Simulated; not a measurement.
# SbAs (R3m): notebook

The runs below take SbAs through single point, relaxation of cell and atoms, with PBE, revPBE.

Everything below comes from runs of the program. Logs are shortened: lines on timing, memory, paths and dates and some standing lists are left out, and cuts for length are marked.

**1. The structure**

Symmetry: R3m, No. 160, trigonal system. Conventional cell: a = 4.065 Å, b = 4.065 Å, c = 11.150 Å, α = 90.00°, β = 90.00°, γ = 120.00°. Sb (site symmetry 3m) has 3 As at 2.73 Å as nearest neighbours. As (site symmetry 3m) is surrounded by 3 Sb at 2.73 Å.

The cell is a database's computed one.

**2. Single point, PBE**

Contents of input.yaml:

```yaml
crystal:
  lattice:
    - [2.0327141219, 1.1735880455, 3.7165943]
    - [-2.0327141219, 1.1735880455, 3.7165943]
    - [0.0, -2.3471760909, 3.7165943]
  atoms:
    - { symbol: Sb, position: [0.77090159, 0.77090159, 0.77090159] }
    - { symbol: As, position: [0.22910041, 0.22910041, 0.22910041] }
kpoints:
  mp_grid: { grid: [8, 8, 8] }
scf:
  occupations: { method: gaussian, width: 0.014 }
hamiltonian:
  xc: pbe
  pseudopotentials: { kind: all_electron, lapw: { basis_error: 0.001 } }
output:
  forces: true
  stress: true
  eigenvalues: true
```

Potentials or basis: all-electron LAPW, scalar-relativistic.

The run is started by

```console
dft run input.yaml --threads 1 --pin off --max-ram 3072MiB --backend cpu --events-out ev --progress --plain --runs-dir out
```

The log of the run:

```text
Warning: RAYON_NUM_THREADS=1 ignored (pool sized by the plan → 1); use --threads N
LAPW: plane waves up to 8.115 Å⁻¹, error target 1.0e-3 eV per atom; small_component_spin mean_spin; As in spheres of 1.323 Å, 23 of its electrons in bands, Dirac shells []; Sb in spheres of 1.406 Å, 23 of its electrons in bands, Dirac shells [] (how accurate: hamiltonian.pseudopotentials.lapw.basis_error, Limitations)
Engine: dft, aarch64-unknown-linux-gnu
Pseudopotentials: kind: all_electron
Pseudopotential: Sb, LAPW, valence charge 23, lapw/all_electron/scalar/gaussian/Sb, Koelling and Harmon's equation, gaussian nucleus
Pseudopotential: As, LAPW, valence charge 23, lapw/all_electron/scalar/gaussian/As, Koelling and Harmon's equation, gaussian nucleus
Functional definition: PBE
  parameter kappa = 0.804
  parameter beta = 0.06672455060314922
  exchange = pbe_x(kappa = kappa, mu = beta*pi^2/3)
  correlation = pbe_c(beta = beta)
Crystal: 2 atoms, lattice volume = 53.197 Å³
Basis set: ecut = 250.90821545393848 eV, 483 PW (Γ), exchange–correlation at level 2
Bands: 28, of which v1, the nominal top of the filled ones, is band 23 counted from 1 (22 counted from 0)
Symmetry: 6 space group operations
Space group: R3m (ITA 160), of the structure as read, at distance tolerance 3.8e-5 Å
k-points: 65 of 512 (time reversal used)
Non-local potential: Sb, projectors of the file, none
Non-local potential: As, projectors of the file, none
Initial density: superposition of atomic densities (chi_scale 0.1, normalization cell, long waves kept (reshape's long-wave potential 0.00 eV rms))
Initial wavefunctions: plane waves of lowest kinetic energy (no species holds an atomic orbital)
Functional: x = pbe(κ = 0.804, μ = 0.2195149727645171), c = pbe(β = 0.06672455060314922)
iter 1 solved again at ethr=6.64e-4 eV; its pass at ethr=1.00e-1 eV (dr2=3.05e-1 eV) is discarded
SCF iter   1: F=—  HF=-237892.202245 eV  |F-HF|=—  |Δ(HF+E_count)|=         —  Δρ=1.93e-2  dr2=3.06e-1  ethr=6.64e-4  ⟨swp⟩=2.3  Hψ=11584  notcnv=0
preconditioner: auto → LDOS  [insulator: Δε(μ)=0.118 eV  Ē_g=10.189 eV  σ=0.014 eV  W_gap=0.50  n_scr=14 (ndim 8)  ℏωp=16.1 eV  f_vac=0.020  D(μ)=0.94/eV (n_scr^D=2)  ε∞_Penn≈3.5  β→1.0]
iter 2 solved again at ethr=5.70e-5 eV; its pass at ethr=6.64e-4 eV (dr2=2.62e-2 eV) is discarded
SCF iter   2: F=—  HF=-237892.152340 eV  |F-HF|=—  |Δ(HF+E_count)|=   4.99e-2  Δρ=5.25e-3  dr2=2.63e-2  ethr=5.70e-5  ⟨swp⟩=2.0  Hψ=9603  notcnv=0
SCF iter   3: F=—  HF=-237892.146096 eV  |F-HF|=—  |Δ(HF+E_count)|=   6.24e-3  Δρ=2.80e-3  dr2=9.34e-3  ethr=5.70e-5  ⟨swp⟩=3.0  Hψ=5996  notcnv=0
SCF iter   4: F=—  HF=-237892.142362 eV  |F-HF|=—  |Δ(HF+E_count)|=         —  Δρ=1.13e-3  dr2=1.46e-3  ethr=2.03e-5  ⟨swp⟩=2.0  Hψ=5571  notcnv=0
the basis was enlarged: its passes take 172.4 KiB over the memory plan, 1 of 1 planned eigensolver slots
SCF iter   5: F=—  HF=-237892.141897 eV  |F-HF|=—  |Δ(HF+E_count)|=   4.65e-4  Δρ=2.87e-4  dr2=8.97e-5  ethr=3.18e-6  ⟨swp⟩=2.0  Hψ=5269  notcnv=0
SCF iter   6: F=—  HF=-237892.141862 eV  |F-HF|=—  |Δ(HF+E_count)|=   3.45e-5  Δρ=5.04e-5  dr2=1.79e-6  ethr=1.95e-7  ⟨swp⟩=2.0  Hψ=5255  notcnv=0
SCF iter   7: F=—  HF=-237892.141862 eV  |F-HF|=—  |Δ(HF+E_count)|=   9.55e-8  Δρ=1.73e-5  dr2=1.84e-7  ethr=3.90e-9  ⟨swp⟩=2.9  Hψ=5367  notcnv=0
SCF iter   8: F=-237892.141863 eV  HF=-237892.141863 eV  |F-HF|=6.26e-8  |Δ(HF+E_count)|=   2.16e-7  Δρ=3.25e-6  dr2=8.93e-9  ethr=4.01e-10  ⟨swp⟩=3.0  Hψ=5576  notcnv=0
SCF 1 converged in 8 iterations: F = -237892.141863 eV  dr2 = 8.93e-9
SCF converged after 8 iterations
Free energy (F): -237892.141863 eV
Harris-Foulkes:  -237892.141863 eV  (|F-HF|=6.26e-8)
Internal energy: -237892.141770 eV  (E = F + TS)
E sigma→0 (E₀):  -237892.141816 eV
Entropy (-TS):   -0.000093 eV (-0.046 meV/atom)
Fermi energy:    11.779333 eV
--- Per-component energies (eV) ---
  E_band       = -2194.655098
  E_kinetic    = 248768.824706
  E_xc         = -6925.287727
  E_electrostatic = -479735.678749  (all electrons and nuclei)
  E_smearing   = -0.000093  (= −TS)
  E_closure    = 0.000000  (closes the sum)
  E_atoms      = -237883.323395  (free atoms, spherical and without spin; not in F)
  Σ components = -237892.141863   (vs F -237892.141863, Δ=0.00e0)
  Basis errors (estimates in eV, not in F): energy 4.3e-4 per atom: plane waves 3.8e-4 (2.2e-4 summed), levels above the bands 0.0e0, relativity 4.4e-8, radial functions 4.2e-5, core shells 1.3e-8; eigenvalues (radial functions only) 1.1e-6; not estimated: angular momenta, meshes, grids; target (lapw.basis_error) 1.0e-3; muffin-tin radii As 1.323 Å, Sb 1.406 Å
--- Forces (eV/Å), atoms counted from 1 ---
  atom   1  Sb    -0.00000000    -0.00000000    -0.16115058
  atom   2  As     0.00000000     0.00000000     0.16112801
  max |Σ_I F_I| component: 2.26e-5 eV/Å
--- Stress (GPa, compression-positive) ---
        1.373496       0.000000       0.000000
        0.000000       1.373496      -0.000000
        0.000000      -0.000000       0.711797
  P = ⅓ Tr σ = 1.1529 GPa (11.529 kbar)
--- Band table (eV; the first three rows and the last of 65) ---
  k-point 0: bands = ["-173.8739", "-132.9616", "-117.2507", "-117.2507", "-117.2358", "-85.9401", "-85.9401", "-85.9132", "-24.2885", "-24.2885", "-24.2756", "-24.2756", "-24.2693", "-17.7583", "-17.7583", "-17.7293", "-17.7293", "-17.7229", "-1.9160", "6.1394", "9.4149", "9.8585", "9.8585", "13.5525", "14.5169", "14.5169", "17.7637", "17.7637"]
  k-point 1: bands = ["-173.8739", "-132.9616", "-117.2507", "-117.2507", "-117.2358", "-85.9401", "-85.9401", "-85.9132", "-24.2884", "-24.2883", "-24.2756", "-24.2756", "-24.2692", "-17.7587", "-17.7571", "-17.7298", "-17.7297", "-17.7220", "-1.7371", "5.5414", "9.4526", "9.7653", "9.9175", "13.6262", "14.0923", "14.2462", "16.9515", "17.4860"]
  k-point 2: bands = ["-173.8739", "-132.9616", "-117.2507", "-117.2507", "-117.2358", "-85.9401", "-85.9401", "-85.9132", "-24.2883", "-24.2879", "-24.2755", "-24.2755", "-24.2690", "-17.7595", "-17.7541", "-17.7310", "-17.7305", "-17.7199", "-1.2117", "4.1991", "9.3262", "9.5710", "10.3259", "12.9029", "13.3872", "13.5801", "17.1532", "17.7802"]
  k-point 64: bands = ["-173.8739", "-132.9616", "-117.2507", "-117.2507", "-117.2358", "-85.9401", "-85.9401", "-85.9132", "-24.2883", "-24.2883", "-24.2752", "-24.2752", "-24.2690", "-17.7595", "-17.7595", "-17.7276", "-17.7276", "-17.7213", "-0.7054", "2.4864", "10.1820", "10.1820", "11.0700", "12.3642", "12.3642", "13.1712", "18.8775", "21.2287"]
```

Wall time 38 s (1 thread of Arm Neoverse V1, shared host); peak memory 0.37 GiB.

What came out:

- Free energy: -237892.1419 eV
- Pressure: 1.2 GPa
- Largest force: 0.161 eV/Å
- Band gap on the k mesh: none (metal or under the smearing width)

Forces in eV/Å, atoms in the order of the input:
```
Sb   0.000  0.000 -0.161
As   0.000  0.000  0.161
```

The run has no spin-orbit coupling, so splittings on Sb are missing.

**3. Single point, PBE**

Changes to input.yaml since step 2:

```diff
@@ -11,3 +11,3 @@
 scf:
-  occupations: { method: gaussian, width: 0.014 }
+  occupations: { method: gaussian, width: 0.029 }
 hamiltonian:
```

Potentials or basis: all-electron LAPW, scalar-relativistic.

The run is started by

```console
dft run input.yaml --threads 1 --pin off --max-ram 3072MiB --backend cpu --events-out ev --progress --plain --runs-dir out
```

It took 35 s on 1 thread of Arm Neoverse V1, shared host; peak memory 0.36 GiB.

The run converged. Its results:

| Quantity | Value |
| --- | --- |
| Free energy | -237892.1420 eV |
| Pressure | 1.2 GPa |
| Largest force | 0.161 eV/Å |
| Band gap on the k mesh | none (metal or under the smearing width) |

Forces on the atoms (eV/Å):
```
Sb   0.000  0.000 -0.161
As   0.000  0.000  0.161
```

Stress tensor (GPa, compression positive):
```
1.37 0.00 0.00
0.00 1.37 0.00
0.00 0.00 0.71
```

Levels at points of the mesh, in eV from the Fermi level:
```tsv
k point	band 21	band 22	band 23	band 24	band 25	band 26
(0.00, 0.00, 0.00)	-2.36	-1.92	-1.92	1.77	2.74	2.74
(0.00, 0.00, -0.50)	-2.45	-2.43	-0.56	-0.31	0.36	0.99
(0.00, -0.50, -0.50)	-5.55	-3.91	-3.77	1.51	4.88	5.82
(-0.50, -0.50, -0.50)	-1.60	-1.60	-0.71	0.58	0.58	1.39
```

**4. Single point, PBE**

Changes to input.yaml since step 3:

```diff
@@ -11,3 +11,3 @@
 scf:
-  occupations: { method: gaussian, width: 0.029 }
+  occupations: { method: gaussian, width: 0.019 }
 hamiltonian:
```

The run is started by

```console
dft run input.yaml --threads 1 --pin off --max-ram 3072MiB --backend cpu --events-out ev --progress --plain --runs-dir out
```

Wall time 34 s (1 thread of Arm Neoverse V1, shared host); peak memory 0.36 GiB.

The run converged. Its results:

| Quantity | Value |
| --- | --- |
| Free energy | -237892.1419 eV |
| Pressure | 1.2 GPa |
| Largest force | 0.161 eV/Å |
| Band gap on the k mesh | none (metal or under the smearing width) |

Forces in eV/Å, atoms in the order of the input:
```
Sb   0.000  0.000 -0.161
As   0.000  0.000  0.161
```

Stress tensor (GPa, compression positive):
```
1.37 0.00 0.00
0.00 1.37 0.00
0.00 0.00 0.71
```

Levels at points of the mesh, in eV from the Fermi level:
```
              k point  band 20  band 21  band 22  band 23  band 24  band 25  band 26  band 27
   (0.00, 0.00, 0.00)    -5.64    -2.36    -1.92    -1.92     1.77     2.74     2.74     5.98
  (0.00, 0.00, -0.50)    -9.95    -2.45    -2.43    -0.56    -0.31     0.36     0.99     7.74
 (0.00, -0.50, -0.50)    -8.67    -5.55    -3.91    -3.77     1.51     4.88     5.82     6.53
(-0.50, -0.50, -0.50)    -9.29    -1.60    -1.60    -0.71     0.58     0.58     1.39     7.10
```

The run has no spin-orbit coupling, so splittings on Sb are missing.

**5. Relaxation of cell and atoms, revPBE**

Changes to input.yaml since step 4:

```diff
@@ -11,5 +11,5 @@
 scf:
-  occupations: { method: gaussian, width: 0.019 }
+  occupations: { method: fermi_dirac, width: 0.05 }
 hamiltonian:
-  xc: pbe
+  xc: revpbe
   pseudopotentials: { kind: all_electron, lapw: { basis_error: 0.001 } }
@@ -18,2 +18,5 @@
   stress: true
-  eigenvalues: true
+relax:
+  f_tol: 0.01
+  max_steps: 60
+  cell: {}
```

The run is started by

```console
dft run input.yaml --threads 1 --pin off --max-ram 3072MiB --backend cpu --events-out ev --progress --plain --runs-dir out
```

Wall time 2.5 min (1 thread of Arm Neoverse V1, shared host); peak memory 0.39 GiB.

The run converged. Its results:

* Free energy: -237902.5045 eV
* Relaxed volume: 27.71 Å³/atom
* Relaxed cell: a = 4.465 Å, b = 4.465 Å, c = 4.465 Å, α = 54.88°, β = 54.88°, γ = 54.88°
* Space group after relaxing (to 0.05 Å): R3m (No. 160)
* Energy gained by relaxing: 6.7 meV/atom
* Ionic steps: 7
* Pressure after relaxing: 0.0 GPa

The path:
```tsv
step	energy change (eV)	largest force (eV/Å)	volume (Å³)
1	0.0000	0.1839	53.20
2	-0.0047	0.1623	56.83
3	-0.0133	0.0152	55.34
4	-0.0134	0.0053	55.28
5	-0.0134	0.0134	55.43
6	-0.0135	0.0017	55.42
7	-0.0135	0.0017	55.42
```

Final structure:
```
CELL_PARAMETERS angstrom
2.05726 1.18776 3.78007
-2.05726 1.18776 3.78007
0.00000 -2.37552 3.78007
ATOMIC_POSITIONS crystal
Sb 0.77137 0.77137 0.77137
As 0.22863 0.22863 0.22863
```

Spin-orbit coupling is left out, which matters for the levels of Sb.

**6. For comparison**

An earlier run on the cell as given: functional PBEsol; potentials or basis all-electron LAPW, scalar-relativistic; cutoff 251 eV (chosen from the basis error); basis error allowed 0.001 eV/atom; k mesh 8 × 8 × 8; occupations fermi-dirac, width 0.05 eV; no spin polarisation.

* Pressure: -1.7 GPa
* Largest force: 0.099 eV/Å
* Band gap on the k mesh: none (metal or under the smearing width)
* Loewdin charges: Sb +0.27; As -0.20 e

**7. Overview**

```csv
task,level,cell,cutoff (eV),smearing,gap on the mesh (eV),pressure (GPa),largest force (eV/Å)
single point,PBE,as given,251,gaussian 0.014 eV,none,1.2,0.16
single point,PBE,as given,251,gaussian 0.029 eV,none,1.2,0.16
single point,PBE,as given,251,gaussian 0.019 eV,none,1.2,0.16
relaxation of cell and atoms,revPBE,relaxed,-,fermi-dirac 0.05 eV,-,0.0,-
single point,PBEsol,as given,251,fermi-dirac 0.05 eV,none,-1.7,0.10
```

Alike in all rows: potentials or basis all-electron LAPW, scalar-relativistic; no spin polarisation; k mesh 8 × 8 × 8; basis error allowed 0.001 eV/atom.

Every run on the cell as given and a fine mesh finds a metal. The pressure there spans -1.7 GPa (PBEsol) to 1.2 GPa (PBE); a positive pressure means that this level wants a larger cell, a negative one a smaller.

Compare energies only between runs with the same functional and basis.
